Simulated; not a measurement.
E(M) for EuSi2 (P6/mmm)

```
Eu Si
1.0
     4.05200    0.00000    0.00000
    -2.02600    3.50913    0.00000
     0.00000    0.00000    4.48200
Eu Si
1 2
Direct
  0.00000 0.00000 0.00000
  0.33333 0.66667 0.50000
  0.66667 0.33333 0.50000
```

Geometry: a structure as deposited in COD; nothing is relaxed.

Settings: PBE, 8×8×7 k mesh, Fermi–Dirac smearing of 0.05 eV. PAW means the program on its default frozen-core files; LAPW is all-electron LAPW. Site moments are integrated in spheres about the atoms, whose radii differ between the methods. Start moments of the first PAW run (μB): Eu1 7.

Each run fixes M = N↑ − N↓ with two Fermi levels; the holding field B = (E_F↑ − E_F↓)/2μB is the slope of the free energy against M over μB. Energies count from each method's free run. The held moment starts on the atoms that carry the free run's moments.

Does the cell keep a net moment when the moments are free, and how does its energy change with a held moment?

The free run ends with M = 6.84 μB per cell. 
```csv
M (μB/cell),ΔF PAW (meV/cell),ΔF LAPW (meV/cell),"B, PAW (T)","largest site moment, PAW (μB)","pressure, PAW (GPa)"
5.47,+499.0,–,-12472,6.37,-0.3
6.15,+128.8,–,-6903,6.54,-1.2
7.86,+294.1,+292.8,+9722,6.88,0.3
8.89,+1168.5,–,+20883,7.08,3.9
```

Against an unpolarised PAW run, spin polarisation gains 2217.8 meV per atom; the pressure goes from -6.3 to -1.5 GPa.

Separate runs put a uniform field on the spins (g = 2):

```tsv
field (T)	M PAW (μB/cell)	M LAPW (μB/cell)
300	6.876	6.878
600	6.912	6.915
```

Without U a semilocal functional puts the f levels too near the Fermi level, which can change moments and the order of magnetic states; site and cell moments are spin moments. Spin–orbit coupling is left out although heavy atoms are present. With open f shells a run can end in a state that isn't the lowest. The magnetic state is the one that this cell and start allow. It needn't be the compound's measured order, which may need a larger cell or be absent. Left out because they would open the f shell, whose fillings are many: PAW, total moment held at 0 μB; PAW, total moment held at 1.37 μB; LAPW, total moment held at 1.37 μB; PAW, total moment held at 2.73 μB; and 2 more.

Cost: 12 timed runs behind this (inputs of 3 atoms) needed 2.3 to 22 s of wall time each (median 4.7 s), on 2 threads of Intel Xeon Platinum 8488C (Sapphire Rapids). Launch command: `dft run input.yaml --threads 2 --pin off --max-ram 6144MiB --backend cpu --events-out ev --progress --plain --runs-dir out`. The hosts were shared, and the program was a development build.
